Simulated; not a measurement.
RbO: computed DOS

```
CELL_PARAMETERS angstrom
-2.10050 2.99150 3.53750
2.10050 -2.99150 3.53750
2.10050 2.99150 -3.53750
ATOMIC_POSITIONS crystal
Rb 0.25000 0.25000 0.00000
Rb 0.75000 0.75000 0.00000
O 0.62500 0.00000 0.62500
O 0.37500 0.00000 0.37500
```

The cell is COD entry 9008990, as deposited and not checked against the literature; nothing was relaxed. Its inner coordinates are ideal values, not refined ones.

The calculation used an electronic-structure code, DFT, PBE, all-electron LAPW, scalar-relativistic.

Numerical set-up: a Γ-centred 5×7×7 k mesh, Fermi–Dirac smearing of 0.01 eV, basis error target 1 meV/atom, no spin polarisation; this mesh doesn't keep the crystal's whole symmetry, which leaves small spurious terms.

(1) Which of the resolved shells contributes most in the top eV of the valence band?

(2) Tabulate the density of states.

## Answers

(1) O 2p, with 93 % of all states there; Rb 5s follows with 1 %.

(2) States per eV and cell, averaged over 0.4 eV, from -11.9 to 5.9 eV, with energies (bin centres) from the valence-band top; empty bins are left out. The partial columns, the largest 3 alone, are projections on Löwdin-orthogonalised atomic shells (those that the program's projection atoms carry: the occupied ones and, for some elements, an empty d or f shell; other empty shells have no column), summed over atoms of an element. Weights on diffuse s and p shells depend on that basis and aren't pure angular character.
```
E (eV)  total  Rb 4p  O 2p  Rb 5s
 -11.8   0.05   0.05  0.00   0.00
 -11.4   9.32   8.91  0.26   0.05
 -11.0  10.21   9.84  0.14   0.08
 -10.6  10.42  10.27  0.06   0.03
  -5.4   5.00   0.11  4.29   0.14
  -4.2   0.15   0.00  0.14   0.01
  -3.8   9.50   0.30  8.87   0.18
  -3.4   0.34   0.01  0.32   0.00
  -0.6   6.40   0.03  5.93   0.08
  -0.2   3.60   0.03  3.42   0.03
   1.8   0.07   0.00  0.01   0.04
   2.2   0.54   0.01  0.07   0.32
   2.6   1.26   0.03  0.20   0.73
   3.0   2.10   0.03  0.28   0.98
   3.4   1.25   0.01  0.34   0.42
   3.8   3.37   0.01  1.79   0.19
   4.2   1.71   0.01  0.58   0.23
   4.6   1.33   0.01  0.08   0.35
   5.0   2.55   0.01  0.14   0.69
   5.4   2.85   0.01  0.22   0.72
   5.8   3.27   0.01  0.32   0.69
```

Cost: the run behind this (4 atoms in its input) needed 4.5 min (wall time) on one thread (processor not recorded). The program was a development build.
